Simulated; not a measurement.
**Zn2InGaO5: ¹¹³In NMR of the central transition**

Cell: a Materials Project structure (computed, not necessarily an observed phase), taken as it stands.

```cif
data_Zn2InGaO5
_symmetry_space_group_name_H-M 'P6_3/mmc'
_symmetry_Int_Tables_number 194
_cell_length_a 3.3461
_cell_length_b 3.3461
_cell_length_c 22.7455
_cell_angle_alpha 90.000
_cell_angle_beta 90.000
_cell_angle_gamma 120.000
loop_
_atom_site_label
_atom_site_type_symbol
_atom_site_symmetry_multiplicity
_atom_site_Wyckoff_symbol
_atom_site_fract_x
_atom_site_fract_y
_atom_site_fract_z
Zn Zn 4 f 0.3333 0.6667 0.6354
In In 2 a 0.0000 0.0000 0.5000
Ga Ga 2 b 0.0000 0.0000 0.7500
O9 O 4 f 0.3333 0.6667 0.5481
O10 O 4 e 0.0000 0.0000 0.6622
O11 O 2 d 0.3333 0.6667 0.7500
```

One atom of each set is listed.

All values are calculated (DFT, r2SCAN, plane waves and PAW, scalar-relativistic, 500 eV cutoff, Γ-centred 7×7×1 k-points, Fermi–Dirac smearing 0.02 eV), not measured.

¹¹³In has I = 9/2 and Q = 761.0 mb (Pyykkö 2018); at 28.2 T its Larmor frequency is ν₀ = 264.1 MHz (from the bare nuclear moment; shielding lowers the observed one by a per cent or two). Only the quadrupole interaction is simulated: positions count from each site's isotropic chemical shift, and shift anisotropy, dipolar and J coupling are left out.

Simulated pattern of one In site (static powder, Gaussian broadening 20 kHz):

(offset (kHz), height): (-311.4, 3), (-289.8, 81), (-268.2, 100), (-246.5, 63), (-224.9, 51), (-203.3, 44), (-181.6, 40), (-160.0, 38), (-138.4, 36), (-116.7, 35), (-95.1, 33), (-73.5, 33), (-51.8, 32), (-30.2, 32), (-8.6, 31), (13.1, 26), (34.7, 27), (56.3, 29), (78.0, 31), (99.6, 36), (121.2, 44), (142.8, 71), (164.5, 58), (186.1, 2)

(1) Which |C_Q| and η does the pattern imply?

Results:

(1) The pattern spans 448 kHz before broadening and its centre of gravity is at -85.9 kHz, which fixes P_Q; the places of the horns and steps fix η. That gives P_Q = 128 MHz, |C_Q| = 128 MHz and η = 0.00. The sign of C_Q can't be read from the pattern.

An axis of threefold or higher order runs through In, so V_zz lies along it and η is zero.

At this cell the r2SCAN pressure is -7 GPa, so with r2SCAN the cell would shrink if it were relaxed. The entry's cell may itself be off. Without spin–orbit coupling (the program notes it for In) the gradients can shift by some per cent, and by up to a factor of two, as the program warns.

The run behind this (18 atoms in its input) took 36 s (wall time) on one thread of Arm Neoverse V2. Launch command: `dft run input.yaml --threads 1 --pin off --max-ram 2560MiB --backend cpu --events-out ev --progress --plain --runs-dir out`. The host was shared with other jobs. The program was a development build.
